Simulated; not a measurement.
# ZrO2 (Pca2_1): further runs

One crystal, ZrO2, is run at these levels: BLYP+D4, PBE; tasks: relaxation of cell and atoms, single point.

All numbers are computed with an electronic-structure code; they aren't measurements. Logs are shortened: lines on timing, memory, paths and dates and some standing lists are left out, and cuts for length are marked.

## 1. The structure

Symmetry: Pca2_1, No. 29, orthorhombic system. Conventional cell: a = 5.260 Å, b = 5.068 Å, c = 5.077 Å, α = 90.00°, β = 90.00°, γ = 90.00°. Zr (site symmetry 1) has 7 O at 2.05 to 2.26 Å as nearest neighbours. O (site symmetry 1) is surrounded by 4 Zr at 2.11 to 2.26 Å. O (site symmetry 1) is surrounded by 3 Zr at 2.05 to 2.15 Å.

Measurements of this composition are mostly on another form, of space group No. 14.

## 2. Relaxation of cell and atoms, BLYP+D4

Contents of input.yaml:

```yaml
crystal:
  lattice:
    - [5.26, 0.0, 0.0]
    - [0.0, 5.068, 0.0]
    - [0.0, 0.0, 5.077]
  atoms:
    - { symbol: Zr, position: [0.53, 0.733, 0.25] }
    - { symbol: Zr, position: [0.47, 0.267, 0.75] }
    - { symbol: Zr, position: [0.03, 0.267, 0.25] }
    - { symbol: Zr, position: [0.97, 0.733, 0.75] }
    - { symbol: O, position: [0.729, 0.463, 0.5] }
    - { symbol: O, position: [0.271, 0.537, 0.0] }
    - { symbol: O, position: [0.229, 0.537, 0.5] }
    - { symbol: O, position: [0.771, 0.463, 0.0] }
    - { symbol: O, position: [0.861, 0.932, 0.394] }
    - { symbol: O, position: [0.139, 0.068, 0.894] }
    - { symbol: O, position: [0.361, 0.068, 0.394] }
    - { symbol: O, position: [0.639, 0.932, 0.894] }
hamiltonian:
  xc: blyp
  pseudopotentials: { kind: paw }
  dispersion: d4
kpoints:
  mp_grid: { grid: [5, 5, 5] }
scf:
  occupations: { method: fermi_dirac, width: 0.05 }
output:
  forces: true
  stress: true
  eigenvalues: true
relax:
  f_tol: 0.01
  max_steps: 40
  cell: { stress_tol: 0.05 }
```

Potentials or basis: built-in PAW.

On the command line:

```sh
dft run input.yaml --threads 4 --pin off --max-ram 11264MiB --backend cpu --events-out ev --progress --plain --runs-dir out
```

What it wrote:

```text
Warning: RAYON_NUM_THREADS=4 ignored (pool sized by the plan → 4); use --threads N
Engine: dft, aarch64-unknown-linux-gnu
Pseudopotentials: kind: paw
Pseudopotential: Zr, paw, valence charge 12, recommended cutoff 420 eV (normal), Zr.paw
Pseudopotential: O, paw, valence charge 6, recommended cutoff 420 eV (normal), O.paw
Functional definition: BLYP
  parameter beta = 0.0042
  parameter a = 0.04918
  parameter b = 0.132
  parameter c = 0.2533
  parameter d = 0.349
  exchange = b88_x(beta = beta)
  correlation = lyp_c(a = a, b = b, c = c, d = d)
Crystal: 12 atoms, lattice volume = 135.341 Å³
Basis set: ecut = 420 eV, 2629 PW (Γ), exchange–correlation on 72×72×72 points (8 copies of the dense FFT grid, shifted against one another)
Bands: 60, of which v1, the nominal top of the filled ones, is band 48 counted from 1 (47 counted from 0)
Symmetry: 4 space group operations
Space group: Pca21 (ITA 29), of the structure as read, at distance tolerance 5.1e-5 Å
k-points: 27 of 125 (time reversal used)
Non-local potential: Zr, projectors of the file, l = 0: 3, l = 1: 2, l = 2: 2, l = 3: 2
Non-local potential: O, projectors of the file, l = 0: 2, l = 1: 2, l = 2: 1
PAW form: soft (Blöchl's): semilocal exchange-correlation on the pseudo side does not see the compensation charge
PAW frozen core: Zr, regenerated for the run's functional, and the local potential with it (the file was generated under x = pbe(κ = 0.804, μ = 0.2195149727645171), c = pbe(β = 0.06672455060314922))
PAW frozen core: O, regenerated for the run's functional, and the local potential with it (the file was generated under x = pbe(κ = 0.804, μ = 0.2195149727645171), c = pbe(β = 0.06672455060314922))
PAW one-centre angular grid: Zr, 590 points (default); XC on 64 Gauss nodes
PAW one-centre angular grid: O, 110 points (default); XC on 64 Gauss nodes
Initial density: superposition of atomic densities (neutral atoms: chi_scale 0, normalization atom), corrected by the library's trained network
Initial wavefunctions: pseudopotential atomic-orbital guess
Functional: x = b88, c = lyp
SCF iter   1: F=—  HF=-21368.065835 eV  |F-HF|=—  |Δ(HF+E_count)|=         —  Δρ=2.39e-2  dr2=5.64e-1  ethr=1.77e-3  ⟨swp⟩=5.1  Hψ=6210  notcnv=0
preconditioner: auto → Resta (q_TF=auto, 2.577 Å⁻¹)  ε∞=4.2  [insulator: Δε(μ)=4.240 eV  Ē_g=16.833 eV  σ=0.050 eV  W_gap=1.00  n_scr=32 (ndim 8)  ℏωp=29.9 eV  f_vac=0.004  D(μ)=0.00/eV (n_scr^D=0)  ε∞_Penn≈4.2]
SCF iter   2: F=—  HF=-21367.925026 eV  |F-HF|=—  |Δ(HF+E_count)|=   1.41e-1  Δρ=5.73e-3  dr2=3.51e-2  ethr=5.88e-4  ⟨swp⟩=2.1  Hψ=2812  notcnv=0  defer=149
SCF iter   3: F=—  HF=-21367.918007 eV  |F-HF|=—  |Δ(HF+E_count)|=   7.02e-3  Δρ=1.85e-3  dr2=3.07e-3  ethr=3.65e-5  ⟨swp⟩=2.0  Hψ=2402  notcnv=0  defer=149
SCF iter   4: F=—  HF=-21367.918111 eV  |F-HF|=—  |Δ(HF+E_count)|=   1.04e-4  Δρ=4.96e-4  dr2=2.07e-4  ethr=3.20e-6  ⟨swp⟩=2.0  Hψ=2767  notcnv=0  defer=149
SCF iter   5: F=—  HF=-21367.918120 eV  |F-HF|=—  |Δ(HF+E_count)|=   9.08e-6  Δρ=2.11e-4  dr2=6.20e-5  ethr=2.16e-7  ⟨swp⟩=2.0  Hψ=2335  notcnv=0  defer=149
SCF iter   6: F=—  HF=-21367.918345 eV  |F-HF|=—  |Δ(HF+E_count)|=   2.25e-4  Δρ=8.66e-5  dr2=1.11e-5  ethr=6.46e-8  ⟨swp⟩=2.0  Hψ=2012  notcnv=0  defer=149
SCF iter   7: F=—  HF=-21367.918345 eV  |F-HF|=—  |Δ(HF+E_count)|=   4.02e-7  Δρ=2.12e-5  dr2=6.48e-7  ethr=1.15e-8  ⟨swp⟩=2.0  Hψ=2019  notcnv=0  defer=149
SCF iter   8: F=-21367.918345 eV  HF=-21367.918345 eV  |F-HF|=3.30e-9  |Δ(HF+E_count)|=   2.01e-8  Δρ=2.23e-6  dr2=8.76e-9  ethr=1.04e-10  ⟨swp⟩=10.0  Hψ=6475  notcnv=0
SCF 1 converged in 8 iterations: F = -21367.918345 eV  dr2 = 8.76e-9
relax step   1: F+E_penalty+E_count = -21367.91834543 eV  Δ(F+E_penalty+E_count) = +0.000e0 eV  max|allowed force component| = 2.496e-1 eV/Å  Δτ_max = 0.0000 Å  P = +5.843 GPa  Ω = 135.341 Å³  (8 SCF iters, dr2 threshold 1.00e-7 eV, accepted)
Crystal: 12 atoms, lattice volume = 139.349 Å³
Basis set: ecut = 420 eV, 2733 PW (Γ), exchange–correlation on 72×72×72 points (8 copies of the dense FFT grid, shifted against one another)
Initial density: handed on by an earlier stage of this run
Initial wavefunctions: those handed on with the density
[... 98 lines left out ...]
basis re-selected at this cell: Δ(F+E_penalty+E_count) = -8.559e-4 eV, ΔP = +0.005 GPa vs the last step (what re-selecting the basis moved, of the pressure what is left beyond the Pulay correction that the steps carried, after the strain that the cell walked since its last selection, with what the two solves' SCF thresholds leave and, on support functions, any second-order correction that the steps lacked; it is no measure of the basis error at this ecutwfc). This SCF's stress stands 2.13e-2 GPa from its target on what of the cell is left free (relax.cell.stress_tol is 5.00e-2 GPa) and its largest allowed force component is 2.06e-3 eV/Å (relax.f_tol is 1.00e-2 eV/Å): within both
SCF converged after 6 iterations
Free energy (F): -21367.998212 eV
Harris-Foulkes:  -21367.998212 eV  (|F-HF|=1.27e-10)
Internal energy: -21367.998212 eV  (E = F + TS)
E sigma→0 (E₀):  -21367.998212 eV
Fermi energy:    13.091100 eV
--- Per-component energies (eV) ---
  E_band       = -301.205014
  E_kinetic    = 2751.341192
  E_local      = -4835.586979  (includes V_loc(G=0)·N_el)
  E_nonlocal   = 693.217531
  E_hartree    = 1601.327847
  E_xc         = -1231.748384
  E_vxc        = -1507.317353  (∫ρ·V_xc dr)
  E_paw        = -13161.486282  (= ΣΔE_a)
  E_vpaw       = -605.535433  (= ΣTr[D̂ρ^β])
  E_aug_tail   = 0.020364  (compensation charges beyond the density's cutoff)
  E_ewald      = -7180.904117
  E_disp       = -4.525009  (pairwise vdW)
  E_core_change = 0.345626  (= ΣΔE_core)
  E_smearing   = -0.000000  (= −TS)
  E_closure    = -0.000000  (closes the sum)
  Σ components = -21367.998212   (vs F -21367.998212, Δ=0.00e0)
--- Forces (eV/Å), atoms counted from 1 ---
  atom   1  Zr     0.00052035     0.00205709     0.00009914
  atom   2  Zr    -0.00052035    -0.00205709     0.00009914
  atom   3  Zr     0.00052035    -0.00205709     0.00009914
  atom   4  Zr    -0.00052035     0.00205709     0.00009914
  atom   5  O     -0.00034879     0.00021579     0.00013881
  atom   6  O      0.00034879    -0.00021579     0.00013881
  atom   7  O     -0.00034879    -0.00021579     0.00013881
  atom   8  O      0.00034879     0.00021579     0.00013881
  atom   9  O      0.00035846    -0.00007328    -0.00024192
  atom  10  O     -0.00035846     0.00007328    -0.00024192
  atom  11  O      0.00035846     0.00007328    -0.00024192
  atom  12  O     -0.00035846    -0.00007328    -0.00024192
  max |Σ_I F_I| component: 1.59e-5 eV/Å
--- Stress (GPa, compression-positive) ---
        0.021348       0.000000      -0.000000
        0.000000       0.004597       0.000000
       -0.000000       0.000000       0.014868
  P = ⅓ Tr σ = 0.0136 GPa (0.136 kbar)
--- Band table (eV; the first three rows and the last of 27) ---
  k-point 0: bands = ["-36.5918", "-36.5399", "-36.5380", "-36.5349", "-15.0743", "-15.0707", "-15.0446", "-14.7018", "-14.6360", "-14.6010", "-14.5961", "-14.5704", "-14.5558", "-14.4426", "-14.4277", "-14.4201", "-6.3451", "-5.2734", "-5.1383", "-5.1152", "-4.4810", "-4.4659", "-4.4499", "-4.2547", "6.2160", "6.3217", "6.4437", "6.7569", "6.9571", "7.0136", "8.2766", "8.2994", "8.4169", "8.4851", "8.8236", "8.9663", "9.2271", "9.2894", "9.3789", "9.7204", "9.7542", "10.0301", "10.1299", "10.2661", "10.4381", "10.9276", "11.0520", "11.1784", "15.5713", "15.5834", "15.7945", "16.0435", "16.0561", "16.3431", "16.5430", "16.8129", "17.0150", "17.3606", "17.4786", "17.5260"]
  k-point 1: bands = ["-36.5864", "-36.5404", "-36.5397", "-36.5381", "-15.0307", "-15.0252", "-15.0183", "-14.7412", "-14.6386", "-14.6249", "-14.6129", "-14.5704", "-14.5328", "-14.4750", "-14.4577", "-14.4411", "-6.1846", "-5.2538", "-5.1273", "-5.1173", "-4.5975", "-4.4595", "-4.4490", "-4.3199", "6.3404", "6.3867", "6.5997", "6.8454", "7.0398", "7.3859", "8.0368", "8.0818", "8.2875", "8.4936", "8.6030", "9.0323", "9.0501", "9.1820", "9.3209", "9.7369", "9.8637", "9.9277", "10.1892", "10.3104", "10.3406", "10.8686", "10.9994", "11.0895", "15.3764", "15.5803", "15.7600", "15.9668", "16.2220", "16.4295", "16.5335", "16.5494", "17.1991", "17.5489", "17.5582", "17.6062"]
  k-point 2: bands = ["-36.5722", "-36.5546", "-36.5392", "-36.5386", "-14.9449", "-14.9296", "-14.9057", "-14.8415", "-14.7344", "-14.6680", "-14.6010", "-14.5966", "-14.5198", "-14.5050", "-14.4937", "-14.4728", "-5.7716", "-5.3001", "-5.2078", "-5.1603", "-4.6598", "-4.4879", "-4.4501", "-4.4476", "6.4448", "6.6697", "7.1063", "7.1835", "7.4748", "7.5956", "7.6329", "7.6675", "7.8231", "8.4914", "8.5540", "8.7101", "8.9959", "9.2636", "9.3296", "9.3626", "9.3632", "9.7575", "10.2949", "10.3583", "10.7125", "10.8528", "10.9256", "10.9561", "15.1937", "15.3735", "15.6546", "15.7978", "16.4802", "16.5186", "16.5305", "16.5966", "17.4783", "17.5682", "17.6661", "17.6710"]
  k-point 26: bands = ["-36.5570", "-36.5521", "-36.5485", "-36.5467", "-15.0461", "-15.0299", "-15.0117", "-14.9821", "-14.5845", "-14.5590", "-14.5338", "-14.5199", "-14.5014", "-14.4874", "-14.4736", "-14.4632", "-5.5661", "-5.4598", "-5.3947", "-5.3647", "-4.4982", "-4.4424", "-4.4281", "-4.3560", "7.0216", "7.1967", "7.2558", "7.2983", "7.4031", "7.4554", "7.5640", "7.6788", "8.3518", "8.5568", "8.6996", "8.7734", "9.0211", "9.1242", "9.2659", "9.4901", "9.6441", "9.7481", "9.7625", "9.9515", "10.2051", "10.4068", "10.4577", "10.6134", "15.1210", "15.3638", "15.3791", "15.6083", "16.0660", "16.2038", "16.3052", "16.4820", "16.9109", "17.1701", "17.2606", "17.5546"]
--- Relaxed structure (8 steps of the walk, 7 accepted, 2 SCFs on fresh bases) ---
  F+E_penalty+E_count = -21367.99821218 eV   max|allowed force component| = 2.057e-3 eV/Å   (the final SCF, on the basis selected at the relaxed cell)
  cell:  # Å, volume = 138.9374 Å³
    - [5.320503389928667, 0.0, 0.0]
    - [0.0, 5.094776180539361, 0.0]
    - [0.0, 0.0, 5.125561150030625]
  atoms:
    - { symbol: Zr, position: [0.530253423427546, 0.7343489970404355, 0.2502994765686611] }
    - { symbol: Zr, position: [0.46974657657245406, 0.2656510029595645, 0.7502994765686611] }
    - { symbol: Zr, position: [0.03025342342754597, 0.2656510029595645, 0.2502994765686611] }
    - { symbol: Zr, position: [0.9697465765724541, 0.7343489970404355, 0.7502994765686611] }
    - { symbol: O, position: [0.7266392364634567, 0.46425718123310067, 0.499135906906068] }
    - { symbol: O, position: [0.2733607635365432, 0.5357428187668993, -0.0008640930939319287] }
    - { symbol: O, position: [0.2266392364634568, 0.5357428187668993, 0.499135906906068] }
    - { symbol: O, position: [0.7733607635365433, 0.46425718123310067, -0.0008640930939319287] }
    - { symbol: O, position: [0.8648702825164859, 0.934468300622144, 0.39456461652527103] }
    - { symbol: O, position: [0.1351297174835142, 0.06553169937785613, 0.894564616525271] }
    - { symbol: O, position: [0.36487028251648573, 0.06553169937785613, 0.39456461652527103] }
    - { symbol: O, position: [0.6351297174835143, 0.934468300622144, 0.894564616525271] }
```

It took 80 s on 4 threads of Arm Neoverse V1, shared host; peak memory 0.57 GiB.

What came out:

| Property | Result |
| --- | --- |
| Free energy | -21367.9982 eV |
| Relaxed volume | 11.58 Å³/atom |
| Relaxed cell | a = 5.321 Å, b = 5.095 Å, c = 5.126 Å, α = 90.00°, β = 90.00°, γ = 90.00° |
| Space group after relaxing (to 0.05 Å) | Pca2_1 (No. 29) |
| Energy gained by relaxing | 6.7 meV/atom |
| Ionic steps | 9 |
| Pressure after relaxing | 0.0 GPa |
| Band gap on the k mesh | 3.91 eV, indirect (least direct gap 4.09 eV) |

Forces in eV/Å, atoms in the order of the input:
```
Zr   0.001  0.002  0.000
Zr  -0.001 -0.002  0.000
Zr   0.001 -0.002  0.000
Zr  -0.001  0.002  0.000
O    0.000  0.000  0.000
O    0.000  0.000  0.000
O    0.000  0.000  0.000
O    0.000  0.000  0.000
O    0.000  0.000  0.000
O    0.000  0.000  0.000
O    0.000  0.000  0.000
O    0.000  0.000  0.000
```

Step by step:
```
step  energy change (eV)  largest force (eV/Å)  volume (Å³)
   1              0.0000                0.2856       135.34
   2             -0.0479                0.0954       139.35
   3             -0.0560                0.1087       138.79
   4             -0.0589                0.0639       138.59
   5             -0.0594                0.0243       138.74
   6             -0.0594                0.0050       138.76
   7             -0.0798                0.0047       138.76
   8             -0.0790                0.0021       138.94
   9             -0.0799                0.0021       138.94
```

Final structure:
```xyz
12
Lattice="5.3205 0.0000 0.0000 0.0000 5.0948 0.0000 0.0000 0.0000 5.1256" Properties=species:S:1:pos:R:3 pbc="T T T"
Zr    2.8212    3.7413    1.2829
Zr    2.4993    1.3534    3.8457
Zr    0.1610    1.3534    1.2829
Zr    5.1595    3.7413    3.8457
O     3.8661    2.3653    2.5584
O     1.4544    2.7295   -0.0044
O     1.2058    2.7295    2.5584
O     4.1147    2.3653   -0.0044
O     4.6015    4.7609    2.0224
O     0.7190    0.3339    4.5851
O     1.9413    0.3339    2.0224
O     3.3792    4.7609    4.5851
```

Levels at points of the mesh, in eV from the valence-band top:
```csv
k point,band 44,band 45,band 46,band 47,band 48,band 49,band 50,band 51,band 52,band 53
"(0.00, 0.00, 0.00)",-0.91,-0.74,-0.25,-0.13,0.00,4.39,4.41,4.62,4.87,4.88
```

Caveat: odd divisions of the mesh miss points on the zone boundary, where band edges often lie, so the gap on the mesh can be too wide; the plane-wave basis is chosen anew once the cell has moved, so the energies of steps on either side of that aren't comparable; the pressure holds a Pulay correction of +0.8 GPa for the finite cutoff; the PAW data sets come from PBE, with cores solved anew for the run's functional, which leaves a small shift of forces and pressure. A k mesh can miss the band edges.

(Continued in part 2 of 2.)
